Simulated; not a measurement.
# TaRu: how the settings move a relaxation

Question: which choices in the input matter for TaRu?

Method: reference: DFT, PBE, all-electron LAPW, scalar-relativistic.

## (1) The starting structure

It takes space group Pm-3m (No. 221, cubic). The conventional cell has a = 3.179 Å, b = 3.179 Å, c = 3.179 Å, α = 90.00°, β = 90.00°, γ = 90.00°. Ta (site symmetry m-3m) has 8 Ru at 2.75 Å as nearest neighbours. Around Ru (site symmetry m-3m) lie 8 Ta at 2.75 Å.

Coordinates:

```
CELL_PARAMETERS angstrom
3.17884 0.00000 0.00000
0.00000 3.17884 0.00000
0.00000 0.00000 3.17884
ATOMIC_POSITIONS crystal
Ta 0.50000 0.50000 0.50000
Ru 0.00000 0.00000 0.00000
```

## (2) Baseline

Contents of input.yaml:

```yaml
crystal:
  lattice:
    - [3.178842, 0.0, 0.0]
    - [0.0, 3.178842, 0.0]
    - [0.0, 0.0, 3.178842]
  atoms:
    - { symbol: Ta, position: [0.5, 0.5, 0.5] }
    - { symbol: Ru, position: [0.0, 0.0, 0.0] }
kpoints:
  mp_grid: { grid: [10, 10, 10] }
scf:
  occupations: { method: fermi_dirac, width: 0.05 }
hamiltonian:
  xc: pbe
  pseudopotentials: { kind: all_electron, lapw: { basis_error: 0.001 } }
output:
  forces: true
  stress: true
relax:
  f_tol: 0.005
  max_steps: 80
  cell: {}
```

Command:

```
$ dft run input.yaml --threads 1 --pin off --max-ram 2048MiB --backend cpu --events-out ev --progress --plain --runs-dir out
```

Excerpt of the output:

```text
[...]
Basis set: ecut = 292.95429037497837 eV, 365 PW (Γ), exchange–correlation at level 2
[...]
k-points: 56 of 1000
[...]
SCF iter   1: F=—  HF=-547865.819467 eV  |F-HF|=—  |Δ(HF+E_count)|=         —  Δρ=6.57e-2  dr2=1.55e0  ethr=2.06e-3  ⟨swp⟩=2.0  Hψ=15042  notcnv=0
preconditioner: auto → Kerker (q_TF=auto, 3.142 Å⁻¹)  [metal: Δε(μ)=0.032 eV  Ē_g=20.962 eV  σ=0.050 eV  W_gap=0.16  n_scr=18 (ndim 8)  ℏωp=37.6 eV  f_vac=0.000  D(μ)=2.57/eV (n_scr^D=26)]
SCF iter   2: F=—  HF=-547866.421149 eV  |F-HF|=—  |Δ(HF+E_count)|=   6.02e-1  Δρ=8.90e-2  dr2=4.94e0  ethr=2.06e-3  ⟨swp⟩=2.4  Hψ=7526  notcnv=0  recentre
[...]
relax step   1: F+E_penalty+E_count = -547864.84525663 eV  Δ(F+E_penalty+E_count) = +0.000e0 eV  max|allowed force component| = 2.104e-30 eV/Å  Δτ_max = 0.0000 Å  P = -1.054 GPa  Ω = 32.122 Å³  (12 SCF iters, accepted)
[...]
Basis set: ecut = 295.68794631472963 eV, 365 PW (Γ), exchange–correlation at level 2
[...]
relax step   2: F+E_penalty+E_count = -547864.84334285 eV  Δ(F+E_penalty+E_count) = +1.914e-3 eV  max|allowed force component| = 1.841e-30 eV/Å  Δτ_max = 0.0000 Å  P = +2.477 GPa  Ω = 31.678 Å³  (7 SCF iters, rejected (line search))
[...]
Basis set: ecut = 293.77137178054585 eV, 365 PW (Γ), exchange–correlation at level 2
[...]
relax step   3: F+E_penalty+E_count = -547864.84570621 eV  Δ(F+E_penalty+E_count) = -4.496e-4 eV  max|allowed force component| = 1.578e-30 eV/Å  Δτ_max = 0.0000 Å  P = -0.017 GPa  Ω = 31.988 Å³  (7 SCF iters, accepted)
[...]
SCF iter   1: F=—  HF=-547864.845706 eV  |F-HF|=—  |Δ(HF+E_count)|=         —  Δρ=3.14e-6  dr2=4.28e-9  ethr=2.92e-11  ⟨swp⟩=6.4  Hψ=16412  notcnv=0  reapply=1
[...]
SCF iter   2: F=-547864.845706 eV  HF=-547864.845706 eV  |F-HF|=6.39e-8  |Δ(HF+E_count)|=   6.34e-8  Δρ=7.70e-6  dr2=3.13e-8  ethr=1.26e-11 (applied; sched 5.71e-12)  ⟨swp⟩=2.3  Hψ=7482  notcnv=0
[...]
relax step   4: F+E_penalty+E_count = -547864.84570616 eV  Δ(F+E_penalty+E_count) = +5.111e-8 eV  max|allowed force component| = 1.874e-30 eV/Å  Δτ_max = 0.0000 Å  P = -0.018 GPa  Ω = 31.988 Å³  stress off target by 1.81e-2 GPa  SCF on the basis re-selected at
[...]
SCF converged after 2 iterations
Free energy (F): -547864.845706 eV
[...]
E sigma→0 (E₀):  -547864.832895 eV
[...]
Fermi energy:    25.818162 eV
[...]
  P = ⅓ Tr σ = -0.0181 GPa (-0.181 kbar)
--- Relaxed structure (3 steps of the walk, 2 accepted, 1 SCFs on fresh bases) ---
[...]
```

Run time: 2.2 min. Hardware: 1 thread of Arm Neoverse N1, shared host; peak memory 0.44 GiB.

## (3) Changing settings: f_tol 0.1, max_displacement 0.5

Changes to input.yaml since step 2:

```diff
@@ -19,4 +19,5 @@
 relax:
-  f_tol: 0.005
+  f_tol: 0.1
   max_steps: 80
   cell: {}
+  max_displacement: 0.5
```

Command:

```
$ dft run input.yaml --threads 1 --pin off --max-ram 2048MiB --backend cpu --events-out ev --progress --plain --runs-dir out
```

What it wrote (excerpt; [...] marks lines left out):

```text
LAPW: plane waves up to 8.769 Å⁻¹, error target 1.0e-3 eV per atom; small_component_spin mean_spin; Ru in spheres of 1.300 Å, 32 of its electrons in bands, Dirac shells []; Ta in spheres of 1.371 Å, 43 of its electrons in bands, Dirac shells []
[...]
Pseudopotentials: kind: all_electron
Pseudopotential: Ta, LAPW, valence charge 43, Koelling and Harmon's equation, gaussian nucleus
Pseudopotential: Ru, LAPW, valence charge 32, Koelling and Harmon's equation, gaussian nucleus
Functional definition: PBE
[...]
Crystal: 2 atoms, lattice volume = 32.122 Å³
Basis set: ecut = 292.95429037497837 eV, 365 PW (Γ), exchange–correlation at level 2
Bands: 45, of which v1, the nominal top of the filled ones, is band 38 counted from 1 (37 counted from 0)
Symmetry: 48 space group operations
Space group: Pm-3m (ITA 221), of the structure as read, at distance tolerance 3.2e-5 Å
k-points: 56 of 1000
[...]
SCF iter   1: F=—  HF=-547865.819467 eV  |F-HF|=—  |Δ(HF+E_count)|=         —  Δρ=6.57e-2  dr2=1.55e0  ethr=2.06e-3  ⟨swp⟩=2.0  Hψ=15042  notcnv=0
[...]
the basis was enlarged: its passes take 274.2 KiB over the memory plan, 1 of 1 planned eigensolver slots
[...]
relax step   1: F+E_penalty+E_count = -547864.84525663 eV  Δ(F+E_penalty+E_count) = +0.000e0 eV  max|allowed force component| = 2.104e-30 eV/Å  Δτ_max = 0.0000 Å  P = -1.054 GPa  Ω = 32.122 Å³  (12 SCF iters, accepted)
[...]
relax step   3: F+E_penalty+E_count = -547864.84570621 eV  Δ(F+E_penalty+E_count) = -4.496e-4 eV  max|allowed force component| = 1.578e-30 eV/Å  Δτ_max = 0.0000 Å  P = -0.017 GPa  Ω = 31.988 Å³  (7 SCF iters, accepted)
[...]
relax step   4: F+E_penalty+E_count = -547864.84570616 eV  Δ(F+E_penalty+E_count) = +5.111e-8 eV  max|allowed force component| = 1.874e-30 eV/Å  Δτ_max = 0.0000 Å  P = -0.018 GPa  Ω = 31.988 Å³  stress off target by 1.81e-2 GPa  SCF on the basis re-selected at this cell (its energy is not [...]
SCF converged after 2 iterations
Free energy (F): -547864.845706 eV
[...]
E sigma→0 (E₀):  -547864.832895 eV
Entropy (-TS):   -0.025622 eV (-12.811 meV/atom)
Fermi energy:    25.818162 eV
[...]
--- Forces (eV/Å), atoms counted from 1 ---
  atom   1  Ta    -0.00000000    -0.00000000    -0.00000000
  atom   2  Ru    -0.00000000    -0.00000000     0.00000000
[...]
--- Stress (GPa, compression-positive) ---
       -0.018128      -0.000000      -0.000000
       -0.000000      -0.018128       0.000000
       -0.000000       0.000000      -0.018128
  P = ⅓ Tr σ = -0.0181 GPa (-0.181 kbar)
--- Relaxed structure (3 steps of the walk, 2 accepted, 1 SCFs on fresh bases) ---
  F+E_penalty+E_count = -547864.84570616 eV   max|allowed force component| = 1.874e-30 eV/Å   (the final SCF, on the basis selected at the relaxed cell)
  cell:  # Å, volume = 31.9884 Å³
    - [3.1744181835450336, 0.0, -1.6049416203226962e-35]
    - [0.0, 3.1744181835450336, -1.6049416203226965e-35]
    - [-1.6049416203226962e-35, -1.6049416203226965e-35, 3.1744181835450336]
  atoms:
    - { symbol: Ta, position: [0.5, 0.5, 0.5] }
    - { symbol: Ru, position: [1.2555920155005118e-49, 5.7398492137166265e-49, -4.5719495651291e-100] }
```

Run time: 2.2 min. Hardware: 1 thread of Arm Neoverse N1, shared host; peak memory 0.45 GiB.

Energy and cycle count are those of the reference, so the change (convergence setting and walk settings) left the result and the number of cycles as they were.

## (4) Variant: mp_grid.shift [0.5, 0.5, 0.5]

Changes to input.yaml since step 2:

```diff
@@ -9,3 +9,3 @@
 kpoints:
-  mp_grid: { grid: [10, 10, 10] }
+  mp_grid: { grid: [10, 10, 10], shift: [0.5, 0.5, 0.5] }
 scf:
```

Command:

```
$ dft run input.yaml --threads 1 --pin off --max-ram 2048MiB --backend cpu --events-out ev --progress --plain --runs-dir out
```

What it wrote (excerpt; [...] marks lines left out):

```text
LAPW: plane waves up to 8.769 Å⁻¹, error target 1.0e-3 eV per atom; small_component_spin mean_spin; Ru in spheres of 1.300 Å, 32 of its electrons in bands, Dirac shells []; Ta in spheres of 1.371 Å, 43 of its electrons in bands, Dirac shells []
[...]
Pseudopotentials: kind: all_electron
Pseudopotential: Ta, LAPW, valence charge 43, Koelling and Harmon's equation, gaussian nucleus
Pseudopotential: Ru, LAPW, valence charge 32, Koelling and Harmon's equation, gaussian nucleus
Functional definition: PBE
[...]
Crystal: 2 atoms, lattice volume = 32.122 Å³
Basis set: ecut = 292.95429037497837 eV, 365 PW (Γ), exchange–correlation at level 2
Bands: 45, of which v1, the nominal top of the filled ones, is band 38 counted from 1 (37 counted from 0)
Symmetry: 48 space group operations
Space group: Pm-3m (ITA 221), of the structure as read, at distance tolerance 3.2e-5 Å
k-points: 35 of 1000
[...]
E sigma→0 (E₀):  -547864.830795 eV
Entropy (-TS):   -0.027354 eV (-13.677 meV/atom)
Fermi energy:    25.854530 eV
[...]
--- Forces (eV/Å), atoms counted from 1 ---
  atom   1  Ta    -0.00000000     0.00000000    -0.00000000
  atom   2  Ru    -0.00000000    -0.00000000    -0.00000000
[...]
--- Stress (GPa, compression-positive) ---
       -0.020181       0.000000       0.000000
        0.000000      -0.020181       0.000000
        0.000000       0.000000      -0.020181
  P = ⅓ Tr σ = -0.0202 GPa (-0.202 kbar)
--- Relaxed structure (3 steps of the walk, 2 accepted, 1 SCFs on fresh bases) ---
  F+E_penalty+E_count = -547864.84447146 eV   max|allowed force component| = 7.889e-31 eV/Å   (the final SCF, on the basis selected at the relaxed cell)
  cell:  # Å, volume = 31.9785 Å³
    - [3.1740895190798146, -5.607823253622235e-36, 0.0]
    - [8.822736349250543e-36, 3.1740895190798146, 0.0]
    - [0.0, 0.0, 3.1740895190798146]
  atoms:
    - { symbol: Ta, position: [0.5, 0.5, 0.5] }
    - { symbol: Ru, position: [-4.6636274861447586e-48, -1.0762217275718675e-48, 0.0] }
```

It took 89 s on 1 thread of Arm Neoverse N1, shared host; peak memory 0.38 GiB.

Changing the k-point mesh moves the energy by +0.6 meV/atom. The energy is not variational in the mesh, so the sign tells nothing. Cost: 89 s against 2.2 min.

## (5) All runs together

| run | ending | energy change | pressure (GPa) | gap (eV) | force (eV/Å) | cycles | time |
| --- | --- | --- | --- | --- | --- | --- | --- |
| reference | converged | 0 | 0.0 | 0.00 | 0.00 | 28 | 2.2 min |
| 1: f_tol 0.1, max_displacement 0.5 | converged | 0.0 meV/atom | 0.0 | 0.00 | 0.00 | 28 | 2.2 min |
| 2: mp_grid.shift [0.5, 0.5, 0.5] | converged | +0.6 meV/atom | 0.0 | 0.00 | 0.00 | 28 | 89 s |

**Reading.** Of the converged runs whose energies compare with the reference's, «mp_grid.shift [0.5, 0.5, 0.5]» moves the energy most (+0.6 meV/atom) and «f_tol 0.1, max_displacement 0.5» least (0.0 meV/atom).
